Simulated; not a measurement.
Input of a run:

Contents of input.yaml:

```yaml
crystal:
  lattice:
    - [3.9998, 0.0, 0.0]
    - [0.0, 3.9998, 0.0]
    - [0.0, 0.0, 4.018]
  atoms:
    - { symbol: Ba, position: [0.0, 0.0, 0.0] }
    - { symbol: Ti, position: [0.5, 0.5, 0.49] }
    - { symbol: O, position: [0.0, 0.5, 0.517] }
    - { symbol: O, position: [0.5, 0.0, 0.517] }
    - { symbol: O, position: [0.5, 0.5, 0.019] }
kpoints:
  mp_grid: { grid: [7, 7, 7] }
  band_path:
    path:
      - [0.0, 0.0, 0.0]
      - [0.0, 0.5, 0.0]
      - [0.5, 0.5, 0.0]
      - [0.0, 0.0, 0.0]
      - [0.0, 0.0, 0.5]
      - [0.0, 0.5, 0.5]
      - [0.5, 0.5, 0.5]
      - [0.0, 0.0, 0.5]
    npoints: 10
scf:
  occupations: { method: fermi_dirac, width: 0.05 }
hamiltonian:
  xc: r2scan
  pseudopotentials: { kind: all_electron, lapw: { basis_error: 0.002 } }
output:
  forces: true
  stress: true
  eigenvalues: true
```

Potentials or basis: all-electron LAPW, scalar-relativistic.

Command:

```console
$ dft run input.yaml --threads 4 --pin off --max-ram 12288MiB --backend cpu --events-out ev --progress --plain --runs-dir out
```

Q: Predict the band gap on the k mesh.

A: 2.28 eV, indirect (least direct gap 2.44 eV).

Q: Estimate the pressure.

A: -0.8 GPa.

Levels at the corners of the path, in eV from the valence-band top:
| point | band 33 | band 34 | band 35 | band 36 | band 37 | band 38 | band 39 | band 40 |
| --- | --- | --- | --- | --- | --- | --- | --- | --- |
| Γ | -1.19 | -0.28 | -0.26 | -0.26 | 2.18 | 2.38 | 2.38 | 4.30 |
| X | -1.81 | -1.70 | -0.93 | -0.84 | 2.49 | 3.85 | 3.88 | 4.36 |
| M | -1.80 | -0.96 | -0.96 | -0.05 | 3.90 | 3.90 | 4.33 | 5.08 |
| Γ | -1.19 | -0.28 | -0.26 | -0.26 | 2.18 | 2.38 | 2.38 | 4.30 |
| Z | -1.90 | -1.89 | -0.70 | -0.70 | 2.30 | 3.91 | 3.91 | 4.30 |
| R | -1.75 | -0.89 | -0.87 | -0.13 | 3.88 | 3.93 | 4.31 | 5.20 |
| A | -2.38 | -0.09 | -0.09 | 0.00 | 4.54 | 4.54 | 4.54 | 7.27 |
| Z | -1.90 | -1.89 | -0.70 | -0.70 | 2.30 | 3.91 | 3.91 | 4.30 |

Caveat: spin-orbit coupling is left out, which moves the levels of the heavy elements; the mesh misses the band edges, which the band path finds closer together. r2SCAN opens gaps a little over a GGA but as a rule still falls short of measured ones.

Time and hardware: the r2SCAN band structure behind this (5 atoms in its input) took 32 s (wall time) on 4 threads of Arm Neoverse V2, with a peak memory of 0.68 GiB. The host was shared, so the time is rough. The program was a development build.
